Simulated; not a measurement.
**Ti2Te2P: experiment and calculation**

**The experiment to reproduce.**

From “Selective and low temperature transition metal intercalation in layered tellurides”, 2016, pmc:5171714, for a powder of Ti2Te2P: lattice constant a 3.63949 ± 0.00006 Å.

“Observation of anisotropic Dirac cones in the topological material Ti2Te2P”, 2022, arxiv:2209.07671 quotes, for a bulk crystal of Ti2Te2P: lattice constant c 28.486 ± 0.002 Å.

The runs below are set against these values where they give the same quantity.

The calculation used an electronic-structure code, DFT PBEsol, scalar-relativistic, plane waves, PAW.

Cutoff 420 eV; k points 12×12×12 on the computed 5-atom cell (Γ-centred); Gaussian smearing, width 0.10 eV; no spin polarisation.

Relaxed structure, symmetry kept:

```
Ti Te P
1.0
     1.79871    1.03849    9.38646
    -1.79871    1.03849    9.38646
     0.00000   -2.07697    9.38646
Ti Te P
2 2 1
Direct
  0.62026 0.62026 0.62026
  0.37974 0.37974 0.37974
  0.22267 0.22267 0.22267
  0.77733 0.77733 0.77733
  0.00000 0.00000 0.00000
```

```
Space group                                                       : R-3m (No. 166)
Volume per atom                                                   : 142.0 bohr³
Formation energy from the elements' standard states (uncorrected) : -0.968 eV/atom
Kohn–Sham band gap                                                : none (metal)
Density of states at the Fermi level                              : 2.37 states/eV per cell
Löwdin character within 0.5 eV of the Fermi level                 : Ti 3d 64 %, Te 5p 26 %
Bader charges (e)                                                 : Ti (2 in the cell) 1.33, Te (2 in the cell) -0.56, P (1 in the cell) -1.52
```

Spin-orbit coupling is left out, which matters for the bands of heavy elements.

Measured lattice constant a of Ti2Te2P: 3.63949 Å (powder; the paper above). This calculation gives 3.597 Å (-1.2 %). 2 values of this kind are on record (3.6387 to 3.63949 Å); this one was drawn at random, those with a stated uncertainty first. A measured lattice constant c of Ti2Te2P is 28.486 Å (quoted in the paper above); the calculated 28.159 Å misses it by -1.1 %. 2 values of this kind are on record (28.486 to 28.4885 Å); this one was drawn at random, those with a stated uncertainty first. The calculation is for 0 K without zero-point motion.

Cost: 6 runs of about 19 core-minutes in all, on Oxide Virtual Turin-like Processor (Zen 5) (shared hosts).